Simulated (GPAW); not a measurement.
# NiO (Fm-3m) in GPAW: further runs

The runs below take NiO through relaxation of cell and atoms, single point, with BLYP+D3(BJ), PBE, PBEsol.

Everything below comes from runs of GPAW 26.7.0. Logs are shortened: lines on timing, memory, paths and dates and some standing lists are left out, and cuts for length are marked. The log counts tension as positive stress, the text compression.

**1. The structure**

Symmetry: Fm-3m, No. 225, cubic system. Conventional cell: a = 4.172 Å, b = 4.172 Å, c = 4.172 Å, α = 90.00°, β = 90.00°, γ = 90.00°. Ni (site symmetry m-3m) has 6 O at 2.09 Å as nearest neighbours. O (site symmetry m-3m) has 6 Ni at 2.09 Å as nearest neighbours.

**2. Relaxation of cell and atoms, BLYP+D3(BJ), collinear spin, ferromagnetic start**

File run.py:

```python
from ase.calculators.mixing import SumCalculator
from ase.filters import FrechetCellFilter
from ase.io import read, write
from ase.optimize import BFGS
from dftd3.ase import DFTD3
from gpaw import GPAW, PW, setup_paths

setup_paths.insert(0, '.')

atoms = read('NiO.xyz')
atoms.set_initial_magnetic_moments([1.0, 0.0])

calc = GPAW(mode=PW(800),
            xc='BLYP',
            kpts={'size': (11, 11, 11), 'gamma': True},
            occupations={'name': 'fermi-dirac', 'width': 0.05},
            nbands=22,
            convergence={'density': 1e-05, 'forces': 0.0001},
            eigensolver='davidson',
            maxiter=150,
            txt='gpaw.txt')
atoms.calc = SumCalculator([calc, DFTD3(method='blyp', damping='d3bj')])
opt = BFGS(FrechetCellFilter(atoms), trajectory='relax.traj', logfile='-')
done = opt.run(fmax=0.02, steps=60)
calc.write('gs.gpw')
write('result.traj', atoms)
print('Converged:', done)
print('Cell:', atoms.cell.cellpar().round(4))
print('Volume:', round(atoms.get_volume(), 4))
print(atoms.get_scaled_positions().round(5))
```

File NiO.xyz:

```xyz
2
Lattice="0.0000000000 2.0859016414 2.0859016414 2.0859016414 0.0000000000 2.0859016414 2.0859016414 2.0859016414 0.0000000000" Properties=species:S:1:pos:R:3 pbc="T T T"
Ni     0.0000000000      0.0000000000      0.0000000000
O      2.0859016414      2.0859016414      2.0859016414
```

Potentials or basis: PAW data sets generated in the run's folder for this functional, pw.

Launch:

```sh
$ gpaw-setup -f BLYP Ni O
$ OMP_NUM_THREADS=1 python run.py
```

gpaw.txt:

```text
__  _  _
 | _ |_)|_||  |
 |__||  | ||/\| - 26.7.0

Input parameters:
  mode=PW(ecut=800.0),
  convergence={'density': 1e-05, 'forces': 0.0001},
  eigensolver=Davidson(niter=2),
  kpts=MonkhorstPack(size=(11, 11, 11), gamma=True),
  maxiter=150,
  nbands=22,
  occupations=Occupations(name='fermi-dirac', width=0.05),
  xc=XC(name='BLYP')

Diagonalizing LCAO Hamiltonian
Converting LCAO to pw mode

              O

       Ni

Atoms  # Å, Bohr magnetons
|   | symbol |        x |        y |        z |    initial magnetic moments |
|---|--------|----------|----------|----------|-----------------------------|
| 0 |     Ni | 0.000000 | 0.000000 | 0.000000 | ( 0.0000,  0.0000,  1.0000) |
| 1 |      O | 2.085902 | 2.085902 | 2.085902 | ( 0.0000,  0.0000,  0.0000) |

Unit cell  # Å
| periodic |        x |        y |        z |  lengths |    angles |
|----------|----------|----------|----------|----------|-----------|
|      yes | 0.000000 | 2.085902 | 2.085902 | 2.949910 | 60.000000 |
|      yes | 2.085902 | 0.000000 | 2.085902 | 2.949910 | 60.000000 |
|      yes | 2.085902 | 2.085902 | 0.000000 | 2.949910 | 60.000000 |

Number of symmetries: 48
Symmetry operations  # r_c * U_cc + t_c -> r_c
|    | kind |            matrix            |
|----|------|------------------------------|
|  0 |  σ   |  1, 0, 0,  1, 0,-1,  1,-1, 0 |
|  1 |  C2  |  1, 0, 0,  1,-1, 0,  1, 0,-1 |
|  2 |  E   |  1, 0, 0,  0, 1, 0,  0, 0, 1 |
|  3 |  σ   |  1, 0, 0,  0, 0, 1,  0, 1, 0 |
|  4 |  C4  |  1, 0,-1,  1, 0, 0,  1,-1, 0 |
|  5 |  S6  |  1, 0,-1,  1,-1, 0,  1, 0, 0 |
|  6 |  σ   |  1, 0,-1,  0, 1,-1,  0, 0,-1 |
|  7 |  C3  |  1, 0,-1,  0, 0,-1,  0, 1,-1 |
|  8 |  S6  |  1,-1, 0,  1, 0, 0,  1, 0,-1 |
[... 173 lines left out ...]
SCF iterations
|iter     | |      energy | eigst |  dens |force |  magmom |
|---------|-|-------------|-------|-------|------|---------|
|iter:   1| |  -12.717679 | +0.14 |       |      |  +1.0004|
|iter:   2| |  -12.580615 | -1.11 | -1.08 |      |  +0.9931|
|iter:   3| |  -12.242634 | -1.96 | -1.12 |      |  +0.8643|
|iter:   4| |  -12.271925 | -2.73 | -1.67 |      |  +0.8566|
|iter:   5| |  -12.236385 | -3.60 | -1.71 |      |  +0.8449|
|iter:   6| |  -12.251393 | -4.04 | -2.09 |      |  +0.8813|
|iter:   7| |  -12.263307 | -4.32 | -2.15 |      |  +0.9721|
|iter:   8| |  -12.285269 | -3.82 | -2.09 |      |  +1.2260|
|iter:   9| |  -12.271402 | -2.65 | -2.21 |      |  +2.1368|
|iter:  10| |  -12.303862 | -3.44 | -1.88 |      |  +1.6666|
|iter:  11| |  -12.302741 | -4.83 | -2.68 |      |  +1.7383|
|iter:  12| |  -12.303423c| -4.56 | -2.81 |      |  +1.6429|
|iter:  13| |  -12.303413c| -6.32 | -3.34 |      |  +1.6414|
|iter:  14| |  -12.303417c| -7.90c| -4.03 |      |  +1.6434|
|iter:  15| |  -12.303409c| -7.16 | -4.11 |      |  +1.6390|
|iter:  16| |  -12.303408c| -8.44c| -5.19c|      |  +1.6389|
|iter:  17| |  -12.303408c| -9.32c| -5.46c|-23.20c|  +1.6387|

Converged in 17 steps
Energy contributions relative to reference atoms: (reference = -43420.516240)
[... 560 lines left out ...]
|iter:   2| |  -12.383139 | -3.91 | -1.77 |      |  +1.6879|
|iter:   3| |  -12.357647 | -3.59 | -1.84 |      |  +1.7113|
|iter:   4| |  -12.357422 | -4.48 | -2.39 |      |  +1.7231|
|iter:   5| |  -12.358110c| -5.00 | -2.76 |      |  +1.7365|
|iter:   6| |  -12.358118c| -5.82 | -2.85 |      |  +1.7442|
|iter:   7| |  -12.358317c| -5.90 | -3.11 |      |  +1.7592|
|iter:   8| |  -12.358363c| -6.36 | -3.39 |      |  +1.7667|
|iter:   9| |  -12.358367c| -7.84c| -4.19 |      |  +1.7671|
|iter:  10| |  -12.358369c| -8.58c| -4.51 |      |  +1.7672|
|iter:  11| |  -12.358370c|-10.23c| -5.31c|      |  +1.7672|
|iter:  12| |  -12.358369c|-10.95c| -5.71c|-24.32c|  +1.7672|

Converged in 12 steps
Energy contributions relative to reference atoms: (reference = -43420.516240)

Energy contributions:
  Kinetic:          28.322719
  Coulomb:         -23.967698
  Zero:              0.195014
  External:          0.000000
  Xc:              -16.903589
  Entropy:          -0.009632
  Spinorbit:         0.000000
  ----------------------------
  Free energy:     -12.363185
  Extrapolated:    -12.358369
[... 39 lines left out ...]
Stress tensor  # eV/Ang^3
|         x |         y |         z |
|-----------|-----------|-----------|
| -0.054290 |  0.000000 |  0.000000 |
|  0.000000 | -0.054290 | -0.000000 |
|  0.000000 | -0.000000 | -0.054290 |

Forces  # eV/Ang
|        x |       y |        z |
|----------|---------|----------|
| -0.00000 | 0.00000 | -0.00000 |  # Ni   0
|  0.00000 | 0.00000 | -0.00000 |  # O    1

Interpolating wave functions to new cell

              O

       Ni

Atoms  # Å, Bohr magnetons
|   | symbol |        x |        y |        z |    initial magnetic moments |
|---|--------|----------|----------|----------|-----------------------------|
| 0 |     Ni | 0.000000 | 0.000000 | 0.000000 | ( 0.0000,  0.0000,  1.4641) |
| 1 |      O | 2.113647 | 2.113647 | 2.113647 | ( 0.0000,  0.0000,  0.2142) |

Unit cell  # Å
| periodic |        x |        y |        z |  lengths |    angles |
|----------|----------|----------|----------|----------|-----------|
|      yes | 0.000000 | 2.113647 | 2.113647 | 2.989148 | 60.000000 |
|      yes | 2.113647 | 0.000000 | 2.113647 | 2.989148 | 60.000000 |
|      yes | 2.113647 | 2.113647 | 0.000000 | 2.989148 | 60.000000 |

Number of symmetries: 48
Symmetry operations  # r_c * U_cc + t_c -> r_c
|    | kind |            matrix            |
|----|------|------------------------------|
|  0 |  σ   |  1, 0, 0,  1, 0,-1,  1,-1, 0 |
|  1 |  C2  |  1, 0, 0,  1,-1, 0,  1, 0,-1 |
|  2 |  E   |  1, 0, 0,  0, 1, 0,  0, 0, 1 |
|  3 |  σ   |  1, 0, 0,  0, 0, 1,  0, 1, 0 |
|  4 |  C4  |  1, 0,-1,  1, 0, 0,  1,-1, 0 |
|  5 |  S6  |  1, 0,-1,  1,-1, 0,  1, 0, 0 |
|  6 |  σ   |  1, 0,-1,  0, 1,-1,  0, 0,-1 |
|  7 |  C3  |  1, 0,-1,  0, 0,-1,  0, 1,-1 |
|  8 |  S6  |  1,-1, 0,  1, 0, 0,  1, 0,-1 |
[... 173 lines left out ...]
SCF iterations
|iter     | |      energy | eigst |  dens |force |  magmom |
|---------|-|-------------|-------|-------|------|---------|
|iter:   1| |  -12.360621 |       |       |      |  +1.7672|
|iter:   2| |  -12.360549 | -5.90 | -2.88 |      |  +1.7676|
|iter:   3| |  -12.360468c| -5.73 | -2.95 |      |  +1.7690|
|iter:   4| |  -12.360498c| -6.60 | -3.43 |      |  +1.7698|
|iter:   5| |  -12.360530c| -7.16 | -3.78 |      |  +1.7703|
|iter:   6| |  -12.360536c| -7.61c| -3.94 |      |  +1.7709|
|iter:   7| |  -12.360542c| -8.35c| -4.34 |      |  +1.7716|
|iter:   8| |  -12.360546c| -8.58c| -4.50 |      |  +1.7722|
|iter:   9| |  -12.360547c| -9.84c| -5.31c|      |  +1.7722|
|iter:  10| |  -12.360547c|-10.48c| -5.59c|-24.08c|  +1.7723|

Converged in 10 steps
Energy contributions relative to reference atoms: (reference = -43420.516240)

Energy contributions:
  Kinetic:          28.173118
  Coulomb:         -23.849999
  Zero:              0.195658
  External:          0.000000
  Xc:              -16.874573
  Entropy:          -0.009502
  Spinorbit:         0.000000
  ----------------------------
  Free energy:     -12.365298
  Extrapolated:    -12.360547
[... 46 lines left out ...]
Forces  # eV/Ang
|        x |        y |        z |
|----------|----------|----------|
|  0.00000 | -0.00000 | -0.00000 |  # Ni   0
| -0.00000 |  0.00000 |  0.00000 |  # O    1

# Writing to gs.gpw (mode='')
```

Run time: 2.6 min. Hardware: 1 thread of Arm Neoverse V1, shared host; peak memory 0.3 GiB.

Results:

```
Free energy                            : -13.4727 eV
Relaxed volume                         : 9.44 Å³/atom
Relaxed cell                           : a = 2.989 Å, b = 2.989 Å, c = 2.989 Å, α = 60.00°, β = 60.00°, γ = 60.00°
Space group after relaxing (to 0.05 Å) : Fm-3m (No. 225)
Energy gained by relaxing              : 10.9 meV/atom
Ionic steps                            : 4
Pressure after relaxing                : 0.0 GPa
Band gap on the k mesh                 : none (metal or under the smearing width)
Net moment                             : 1.77 μB per cell
Site moments                           : Ni +1.47; O +0.21 μB
Dispersion energy per atom             : -0.554 eV
```

Step by step:
```tsv
step	energy change (eV)	largest force (eV/Å)	pressure (GPa)	volume (Å³)
1	0.0000	0.0000	9.11	18.15
2	-0.0101	0.0000	6.36	18.35
3	-0.0217	0.0000	0.45	18.85
4	-0.0219	0.0000	0.03	18.89
```

Final structure:
```
CELL_PARAMETERS angstrom
0.00000 2.11365 2.11365
2.11365 0.00000 2.11365
2.11365 2.11365 0.00000
ATOMIC_POSITIONS crystal
Ni 0.00000 0.00000 0.00000
O 0.50000 0.50000 0.50000
```

Caveat: each step starts from the last one's moments, so a moment once lost doesn't come back; the stock nickel data set gives pressures a few GPa off other programs; the real-space grid changes only in steps as the cell moves; a cell with one magnetic atom can't hold antiferromagnetic order, which such compounds often take; semilocal functionals often make such compounds metallic where correlation or magnetic order opens a gap, which also shifts bond lengths; pairwise dispersion overbinds metals, which lowers pressure and volume. Zero-point motion and thermal expansion aren't in these numbers.

**3. Single point, PBE, collinear spin, ferromagnetic start**

File run.py:

```python
from ase.dft.bandgap import bandgap
from ase.io import read, write
from ase.units import GPa
from gpaw import GPAW, PW

atoms = read('POSCAR')
atoms.set_initial_magnetic_moments([1.0, 0.0])

calc = GPAW(mode=PW(800),
            xc='PBE',
            kpts={'size': (11, 11, 11), 'gamma': True},
            occupations={'name': 'methfessel-paxton', 'order': 0, 'width': 0.028999999999999998},
            nbands=22,
            convergence={'density': 1e-05, 'energy': 1e-05},
            maxiter=150,
            txt='gpaw.txt')
atoms.calc = calc
energy = atoms.get_potential_energy()
forces = atoms.get_forces()
stress = atoms.get_stress()
calc.write('gs.gpw')
write('result.traj', atoms)
print(f'Energy: {energy:.6f} eV')
print('Forces (eV/A):')
print(forces.round(4))
print('Stress (GPa):', (stress / GPa).round(3))
print('Moments:', calc.get_magnetic_moments().round(3))
print('Fermi level:', round(calc.get_fermi_level(), 4), 'eV')
print(f'Gap: {bandgap(calc)[0]:.4f} eV, direct: {bandgap(calc, direct=True)[0]:.4f} eV')
```

File POSCAR:

```
NiO
1.0
    0.0000000000      2.0859016414      2.0859016414
    2.0859016414      0.0000000000      2.0859016414
    2.0859016414      2.0859016414      0.0000000000
Ni O
1 1
Direct
    0.0000000000      0.0000000000      0.0000000000
    0.5000000000      0.5000000000      0.5000000000
```

Potentials or basis: GPAW PAW data sets (gpaw-data 1.2.1), pw.

Launch:

```sh
$ OMP_NUM_THREADS=1 python run.py
```

It took 75 s on 1 thread of Arm Neoverse V1, shared host; peak memory 0.19 GiB.

Results (log left out):

```
Free energy            : -13.3294 eV
Pressure               : 10.2 GPa
Band gap on the k mesh : none (metal or under the smearing width)
Net moment             : 1.78 μB per cell
Site moments           : Ni +1.48; O +0.21 μB
```

Levels at points of the mesh, in eV from the Fermi level:
Spin up:
```csv
k point,band 8,band 9,band 10,band 11,band 12,band 13,band 14,band 15,band 16,band 17
"(0.00, 0.00, 0.00)",-3.14,-3.14,-2.70,-2.70,-2.70,1.36,17.63,18.75,18.75,18.75
```
Spin down:
| k point | band 6 | band 7 | band 8 | band 9 | band 10 | band 11 | band 12 | band 13 | band 14 | band 15 |
| --- | --- | --- | --- | --- | --- | --- | --- | --- | --- | --- |
| (0.00, 0.00, 0.00) | -2.63 | -2.63 | -1.87 | -1.87 | -1.87 | -0.58 | -0.58 | 1.71 | 17.55 | 18.99 |

Caveat: the stock nickel data set gives pressures a few GPa off other programs; a cell with one magnetic atom can't hold antiferromagnetic order, which such compounds often take; semilocal functionals often make such compounds metallic where correlation or magnetic order opens a gap, which also shifts bond lengths.

**4. Single point, PBE, collinear spin, ferromagnetic start**

run.py: that of step 3 with these lines changed.

```diff
@@ -11,3 +11,3 @@
             kpts={'size': (11, 11, 11), 'gamma': True},
-            occupations={'name': 'methfessel-paxton', 'order': 0, 'width': 0.028999999999999998},
+            occupations={'name': 'methfessel-paxton', 'order': 0, 'width': 0.03},
             nbands=22,
```

POSCAR is that of step 3.

Potentials or basis: GPAW PAW data sets (gpaw-data 1.2.1), pw.

Launch:

```sh
$ OMP_NUM_THREADS=1 python run.py
```

gpaw.txt:

```text
__  _  _
 | _ |_)|_||  |
 |__||  | ||/\| - 26.7.0

Input parameters:
  mode=PW(ecut=800.0),
  convergence={'density': 1e-05, 'energy': 1e-05},
  kpts=MonkhorstPack(size=(11, 11, 11), gamma=True),
  maxiter=150,
  nbands=22,
  occupations=Occupations(name='methfessel-paxton', order=0, width=0.03),
  xc=XC(name='PBE')

Diagonalizing LCAO Hamiltonian
Converting LCAO to pw mode

              O

       Ni

Atoms  # Å, Bohr magnetons
|   | symbol |        x |        y |        z |    initial magnetic moments |
|---|--------|----------|----------|----------|-----------------------------|
| 0 |     Ni | 0.000000 | 0.000000 | 0.000000 | ( 0.0000,  0.0000,  1.0000) |
| 1 |      O | 2.085902 | 2.085902 | 2.085902 | ( 0.0000,  0.0000,  0.0000) |

Unit cell  # Å
| periodic |        x |        y |        z |  lengths |    angles |
|----------|----------|----------|----------|----------|-----------|
[... 233 lines left out ...]
|        x |        y |        z |
|----------|----------|----------|
| 0.000000 | 0.000000 | 1.478909 |  # Ni   0
| 0.000000 | 0.000000 | 0.213234 |  # O    1

Fermi level: 8.161
Eigenvalues  # (at kpt = [0.000, 0.000, 0.000])
| band index |      eig [eV] | occ [0-1] |      eig [eV] | occ [0-1] |
|------------|---------------|-----------|---------------|-----------|
|          0 |       -56.651 |     1.000 |       -54.840 |     1.000 |
|        ... |               |           |               |           |
|          4 |         4.973 |     1.000 |         5.529 |     1.000 |
|          5 |         4.973 |     1.000 |         5.529 |     1.000 |
|          6 |         5.021 |     1.000 |         5.529 |     1.000 |
|          7 |         5.021 |     1.000 |         6.291 |     1.000 |
|          8 |         5.021 |     1.000 |         6.291 |     1.000 |
|          9 |         5.459 |     1.000 |         6.291 |     1.000 |
[... 8 lines left out ...]
|         18 |        30.080 |     0.000 |        30.576 |     0.000 |
|         19 |        30.080 |     0.000 |        30.576 |     0.000 |
|        ... |               |           |               |           |
|         21 |        33.706 |     0.000 |        34.403 |     0.000 |

No gap
No difference between direct/indirect transitions

Forces  # eV/Ang
|       x |        y |        z |
|---------|----------|----------|
| 0.00000 | -0.00000 | -0.00000 |  # Ni   0
| 0.00000 | -0.00000 | -0.00000 |  # O    1

Stress tensor  # eV/Ang^3
|         x |         y |         z |
|-----------|-----------|-----------|
| -0.063740 | -0.000000 |  0.000000 |
| -0.000000 | -0.063740 |  0.000000 |
|  0.000000 |  0.000000 | -0.063740 |

# Writing to gs.gpw (mode='')
```

Wall time 76 s (1 thread of Arm Neoverse V1, shared host); peak memory 0.19 GiB.

What came out:

| Item | Value |
| --- | --- |
| Free energy | -13.3294 eV |
| Pressure | 10.2 GPa |
| Band gap on the k mesh | none (metal or under the smearing width) |
| Net moment | 1.78 μB per cell |
| Site moments | Ni +1.48; O +0.21 μB |

Caveat: the stock nickel data set gives pressures a few GPa off other programs; a cell with one magnetic atom can't hold antiferromagnetic order, which such compounds often take; semilocal functionals often make such compounds metallic where correlation or magnetic order opens a gap, which also shifts bond lengths.

**5. Single point, PBEsol, collinear spin, ferromagnetic start**

run.py: that of step 4 with these lines changed.

```diff
@@ -3,5 +3,7 @@
 from ase.units import GPa
-from gpaw import GPAW, PW
+from gpaw import GPAW, PW, setup_paths
 
-atoms = read('POSCAR')
+setup_paths.insert(0, '.')
+
+atoms = read('NiO.xyz')
 atoms.set_initial_magnetic_moments([1.0, 0.0])
@@ -9,5 +11,5 @@
 calc = GPAW(mode=PW(800),
-            xc='PBE',
+            xc='PBEsol',
             kpts={'size': (11, 11, 11), 'gamma': True},
-            occupations={'name': 'methfessel-paxton', 'order': 0, 'width': 0.03},
+            occupations={'name': 'methfessel-paxton', 'order': 0, 'width': 0.05},
             nbands=22,
```

NiO.xyz is that of step 2.

Potentials or basis: PAW data sets generated in the run's folder for this functional, pw.

Launch:

```sh
$ gpaw-setup -f PBEsol Ni O
$ OMP_NUM_THREADS=1 python run.py
```

Run time: 65 s. Hardware: 1 thread of Arm Neoverse V1, shared host; peak memory 0.19 GiB.

Results (log left out):

* Free energy: -14.2136 eV
* Pressure: -7.0 GPa
* Band gap on the k mesh: none (metal or under the smearing width)
* Net moment: 0.63 μB per cell
* Site moments: Ni +0.55; O +0.06 μB

Levels at points of the mesh, in eV from the Fermi level:
Spin up:
```csv
k point,band 9,band 10,band 11,band 12,band 13,band 14,band 15,band 16
"(0.00, 0.00, 0.00)",-2.07,-2.07,-2.06,-2.06,1.37,17.45,18.79,18.79
```
Spin down:
```tsv
k point	band 9	band 10	band 11	band 12	band 13	band 14
(0.00, 0.00, 0.00)	-1.74	-1.74	-1.20	-1.20	1.49	17.43
```

Caveat: the stock nickel data set gives pressures a few GPa off other programs; a cell with one magnetic atom can't hold antiferromagnetic order, which such compounds often take; semilocal functionals often make such compounds metallic where correlation or magnetic order opens a gap, which also shifts bond lengths.

**6. Summary**

```tsv
task	level	potentials or basis	cell	smearing	eigensolver	optimizer	fmax	max steps	convergence	gap on the mesh (eV)	pressure (GPa)	moment (μB)
relaxation of cell and atoms	BLYP+D3(BJ)	PAW data sets generated in the run's folder for this functional, pw	relaxed	fermi-dirac 0.05 eV	davidson	BFGS	0.02 eV/Å	60	density=1e-05 forces=0.0001	none	0.0	1.77
single point	PBE	GPAW PAW data sets (gpaw-data 1.2.1), pw	as given	gaussian 0.029 eV	-	-	-	-	-	none	10.2	1.78
single point	PBE	GPAW PAW data sets (gpaw-data 1.2.1), pw	as given	gaussian 0.03 eV	-	-	-	-	-	none	10.2	1.78
single point	PBEsol	PAW data sets generated in the run's folder for this functional, pw	as given	gaussian 0.05 eV	-	-	-	-	-	none	-7.0	0.63
```

Alike in all rows: spin collinear, ferromagnetic start; k mesh 11 × 11 × 11; cutoff (eV) 800.

Caveats: the stock nickel data set gives pressures a few GPa off other programs; a cell with one magnetic atom can't hold antiferromagnetic order, which such compounds often take; semilocal functionals often make such compounds metallic where correlation or magnetic order opens a gap, which also shifts bond lengths; each step starts from the last one's moments, so a moment once lost doesn't come back (some runs); the real-space grid changes only in steps as the cell moves (some runs); pairwise dispersion overbinds metals, which lowers pressure and volume (some runs).

Total energies depend on the potentials used, so only differences within one code and one set of settings carry meaning.

**7. Against experiment**

Step 3. The gap isn't set beside the deposited one, since this odd mesh misses points on the zone boundary.

Step 4. The gap isn't set beside the deposited one, since this odd mesh misses points on the zone boundary.

Step 5. The gap isn't set beside the deposited one, since this odd mesh misses points on the zone boundary.
